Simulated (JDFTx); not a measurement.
The system is HgS.

```
CELL_PARAMETERS angstrom
0.00000 2.79076 2.79076
2.79076 0.00000 2.79076
2.79076 2.79076 0.00000
ATOMIC_POSITIONS crystal
Hg 0.00000 0.00000 0.00000
S 0.50000 0.50000 0.50000
```

Measurements of this composition are mostly on another form, of space group No. 152.

| Property | Result |
| --- | --- |
| Program | JDFTx 1.7.0 (patched build) |
| Task | single point |
| Functional | PBE |
| Potentials or basis | PseudoDojo-SR-PBE-0.5-standard |
| Cutoff | 898 eV |
| Density cutoff | 7184 eV |
| k mesh | 8 × 8 × 8 |
| Occupations | fermi-dirac, width 0.05 eV |
| Spin | no spin polarisation |

On this cell: pressure -0.7 GPa; largest force zero by symmetry; band gap on the k mesh none (metal or under the smearing width).

The same run follows on a disturbed copy (atoms moved at random, drawn with an rms of 0.05 Å):

```xyz
2
Lattice="0.0000 2.7908 2.7908 2.7908 0.0000 2.7908 2.7908 2.7908 0.0000" Properties=species:S:1:pos:R:3 pbc="T T T"
Hg    0.0177   -0.0342   -0.0201
S     2.7819    2.8129    2.7833
```

Problem. What changes?

Solution. The energy (extrapolated to zero smearing) moves by +1.5 meV/atom; pressure -0.7 GPa; largest force 0.094 eV/Å; band gap on the k mesh none (metal or under the smearing width).

Forces on the atoms (eV/Å):
```
Hg  -0.038  0.084  0.018
S    0.038 -0.084 -0.018
```

Stress tensor (GPa, compression positive):
```
-0.70  0.02  0.00
 0.02 -0.53 -0.01
 0.00 -0.01 -0.73
```

Caveats: the empty levels aren't tightly converged (some runs).

Cost: of two timed runs behind this (PBE single point; inputs of 2 atoms), the shorter needed 58 s of wall time and the longer 8.1 min, on one thread of Intel Xeon Platinum 8488C (Sapphire Rapids). Launch command: `jdftx -c 1 -i HgS.in -o HgS.out`. The hosts were shared, so the times are rough.
